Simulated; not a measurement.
# Telling polymorphs of Ca3SiO5 apart by ⁴³Ca

The numbers come from a DFT calculation (PBE, plane waves and PAW, scalar-relativistic, 420 eV cutoff). Q(⁴³Ca) = -40.80 mb, I = 7/2. The cells come from the Materials Project (computed, not necessarily observed phases), with the atoms as given. Spin–orbit coupling is left out.

Task: Rank the structures by their largest ⁴³Ca |C_Q|, smallest first.
A.
Ca3SiO5
Space group P6_3mc (No. 186); a = 7.2509, c = 5.5578 Å, γ = 120.00°.

| site | Wyckoff | site symmetry | x | y | z |
| --- | --- | --- | --- | --- | --- |
| Ca | 6c | .m. | 0.8490 | 0.6979 | 0.2657 |
| Si | 2b | 3m. | 0.6667 | 0.3333 | 0.7356 |
| O9 | 6c | .m. | 0.7907 | 0.5814 | 0.8356 |
| O10 | 2a | 3m. | 0.0000 | 0.0000 | 0.0244 |
| O13 | 2b | 3m. | 0.6667 | 0.3333 | 0.4346 |
B.
Ca3SiO5
Space group R3m:H (No. 160); a = 7.0898, c = 25.8095 Å, γ = 120.00°.

| site | Wyckoff | site symmetry | x | y | z |
| --- | --- | --- | --- | --- | --- |
| Ca1 | 9b | .m | 0.1748 | 0.8252 | 0.5628 |
| Ca4 | 9b | .m | 0.1580 | 0.8420 | 0.7839 |
| Ca7 | 9b | .m | 0.8415 | 0.1585 | 0.6635 |
| Si10 | 3a | 3m | 0.0000 | 0.0000 | 0.2320 |
| Si11 | 3a | 3m | 0.0000 | 0.0000 | 0.4447 |
| Si12 | 3a | 3m | 0.0000 | 0.0000 | 0.0109 |
| O13 | 9b | .m | 0.2060 | 0.7940 | 0.6581 |
| O16 | 9b | .m | 0.1258 | 0.8742 | 0.4672 |
| O19 | 9b | .m | 0.8749 | 0.1251 | 0.2554 |
| O22 | 3a | 3m | 0.0000 | 0.0000 | 0.3796 |
| O23 | 3a | 3m | 0.0000 | 0.0000 | 0.7252 |
| O24 | 3a | 3m | 0.0000 | 0.0000 | 0.0743 |
| O25 | 3a | 3m | 0.0000 | 0.0000 | 0.1692 |
| O26 | 3a | 3m | 0.0000 | 0.0000 | 0.5980 |
| O27 | 3a | 3m | 0.0000 | 0.0000 | 0.8496 |

Result: A (2.52 MHz), B (5.18 MHz).

Run times: of two timed runs behind this (inputs of 18 to 27 atoms), the shorter took 45 s of wall time and the longer 1.9 min, on one thread of Arm Neoverse V1. Launch command: `dft run input.yaml --threads 1 --pin off --max-ram 2560MiB --backend cpu --events-out ev --progress --plain --runs-dir out`. The hosts were shared, and the program was a development build.
